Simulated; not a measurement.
Input and command of a calculation (plane waves; scalar-relativistic PAW potentials unless the input names others):

```yaml
crystal:
  lattice:
    - [6.4746586806, -0.0253111245, 0.0097995872]
    - [3.210618076, 5.5704258539, 0.0065859456]
    - [3.2209511545, 1.8483314676, 7.2010024767]
  atoms:
    - { symbol: ti, position: [0.3513018352, 0.8245256433, 0.9999622616], spin: 0.89 }
    - { symbol: Ti, position: [0.6486981648, 0.1754743567, 3.77384e-05], spin: 0.89 }
    - { symbol: Br, position: [0.0659265656, 0.9137695309, 0.8023840706] }
    - { symbol: Br, position: [0.9340734344, 0.0862304691, 0.1976159294] }
    - { symbol: Br, position: [0.2792148591, 0.4255322501, 0.2157862743] }
    - { symbol: Br, position: [0.7207851409, 0.5744677499, 0.7842137257] }
    - { symbol: Br, position: [0.5763656571, 0.7769184843, 0.2159897879] }
    - { symbol: Br, position: [0.4236343429, 0.2230815157, 0.7840102121] }
basis:
  ecutwfc: 420
kpoints:
  mp_grid: { grid: [8, 8, 6] }
hamiltonian:
  xc: pbe
scf:
  occupations: { method: gaussian, width: 0.1 }
  max_iter: 50
output:
  forces: true
  eigenvalues: true
  stress: true
magnetization:
  spin_polarized: true
```

```bash
dft run input.yaml --threads 4 --pin off --max-ram 10240MiB --backend cpu --events-out ev --progress --plain --runs-dir out
```

What is wrong with this input?

The program refuses it, because of an unknown element (crystal.atoms[0].symbol: "Ti" → "ti"). With the sound run's settings it is accepted.

Abridged log:
```
Error: YAML parse error: error: line 7 column 17: `ti` is not an element symbol (H … Og, case-exact)
 --> <input>:7:17
  |
5 |     - [3.2209511545, 1.8483314676, 7.2010024767]
6 |   atoms:
7 |     - { symbol: ti, position: [0.3513018352, 0.8245256433, 0.9999622616], spin: 0…
  |                 ^ `ti` is not an element symbol (H … Og, case-exact)
8 |     - { symbol: Ti, position: [0.6486981648, 0.1754743567, 3.77384e-05], spin: 0.…
9 |     - { symbol: Br, position: [0.0659265656, 0.9137695309, 0.8023840706] }
  |
```